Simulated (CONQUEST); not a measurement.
PbSe (Clausthalite) under changes of volume

One of the cells (28.671 Å³/atom); the others are scaled copies at fixed shape and fractional positions:

```
Pb Se
1.0
     4.32841    0.00000    0.00000
     0.00000    4.32841    0.00000
     0.00000    0.00000    6.12130
Pb Se
2 2
Direct
  0.00000 0.00000 0.00000
  0.50000 0.50000 0.50000
  0.00000 0.00000 0.50000
  0.50000 0.50000 0.00000
```

```yaml
Program: CONQUEST 1.3
Functional: PBE
Potentials_or_basis: PseudoDojo NC PBE, DZP, grid of 48 × 48 × 60 points
k_mesh: 6 × 6 × 5
Occupations: fermi-dirac, width 0.05 eV
Spin: no spin polarisation
```

| volume (Å³/atom) | energy over the lowest point (meV/atom) | pressure (GPa) |
| --- | --- | --- |
| 26.951 | 67.22 | 7.1 |
| 27.524 | ? | ? |
| 28.097 | 26.54 | 4.2 |
| 28.671 | 13.90 | 2.9 |
| 29.244 | 5.62 | 1.8 |
| 29.818 | 1.19 | 0.8 |
| 30.391 | 0.00 | -0.1 |

Task: What does the run at 27.524 Å³/atom give?

Result: Energy over the lowest point 44.26 meV/atom; pressure 5.7 GPa.

Worked out: A Birch-Murnaghan fit of order 3 (a polynomial in V^(-2/3)) to the other rows has its minimum at 30.32 Å³/atom with B0 = V·E''(V) = 44 GPa and B' = 6.1. It gives 44.06 meV/atom at 27.524 Å³/atom, against the run's 44.26, and -dE/dV = 5.7 GPa, against 5.7.

Energies are extrapolated to zero smearing.

Caveats: the basis of atomic orbitals isn't converged, which shifts pressures, moduli and gaps; the run breaks the cell's symmetry a little (some runs).

Run times: 7 timed runs behind this (PBE equation of state) took 47 to 50 s of wall time each (median 49 s), on one thread of Intel Xeon Platinum 8488C (Sapphire Rapids). Launch command: `Conquest`. The hosts were shared with other jobs.
